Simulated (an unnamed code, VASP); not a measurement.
Two plane-wave programs on AlGaN2

The input INCAR:

```
PREC = Accurate
ENCUT = 520
EDIFF = 1E-6
ISMEAR = 0
SIGMA = 0.01
LREAL = False
LASPH = True
NELM = 100
ALGO = Normal
ISIF = 2
LWAVE = False
LCHARG = False
GGA = PE
NBANDS = 21
```

File KPOINTS:

```
regular mesh
0
Gamma
  8 8 6
```

The input POSCAR:

```
AlGaN2
1.0
    3.1682734786      0.0000000000      0.0000000000
    0.0000000000      3.1682734786      0.0000000000
    0.0000000000      0.0000000000      4.4631407452
Al Ga N
1 1 2
Direct
    0.5000000000      0.5000000000      0.5000000000
    0.0000000000      0.0000000000      0.0000000000
    0.5000000000      0.0000000000      0.7382749166
    0.0000000000      0.5000000000      0.2617250834
```

Input for the unnamed code:

```yaml
crystal:
  lattice:
    - [3.1682734786, 0.0, 0.0]
    - [0.0, 3.1682734786, 0.0]
    - [0.0, 0.0, 4.4631407452]
  atoms:
    - { symbol: Al, position: [0.5, 0.5, 0.5] }
    - { symbol: Ga, position: [0.0, 0.0, 0.0] }
    - { symbol: "N", position: [0.5, 0.0, 0.7382749166] }
    - { symbol: "N", position: [0.0, 0.5, 0.2617250834] }
basis:
  ecutwfc: 420
  xc_grid: 2
kpoints:
  mp_grid: { grid: [8, 8, 6] }
  band_path: { path: [VBM, CBM], npoints: 2 }
hamiltonian:
  xc: pbe
scf:
  occupations: { method: gaussian, width: 0.01 }
output:
  forces: true
  stress: true
  eigenvalues: true
```

Alike in both runs: task single point; functional PBE; k mesh 8 × 8 × 6; occupations gaussian, width 0.01 eV; no spin polarisation.

|  | VASP | unnamed code |
| --- | --- | --- |
| version | VASP 6.6.1 | unnamed code |
| potentials or method | VASP PAW PBE potentials, release 64 (Al, Ga_d, N) | scalar-relativistic, plane waves, PAW |
| plane-wave cutoff (eV) | 520 | 420 |
| valence electrons in the cell | 26 | 26 |

```tsv
	VASP	unnamed code	unnamed code less VASP
gap on the k mesh at the Fermi level (eV)	2.65	2.65	-0.007
least direct gap on the mesh (eV)	2.65	2.65	-0.007
pressure (GPa)	-0.1	0.0	+0.09
rms of the force components (eV/Å)	0.009	0.000	-0.0094
```

Atom by atom the forces differ by 0.009 eV/Å (rms over components). With one functional, cell and mesh, what is left measures potentials, basis and numerics.
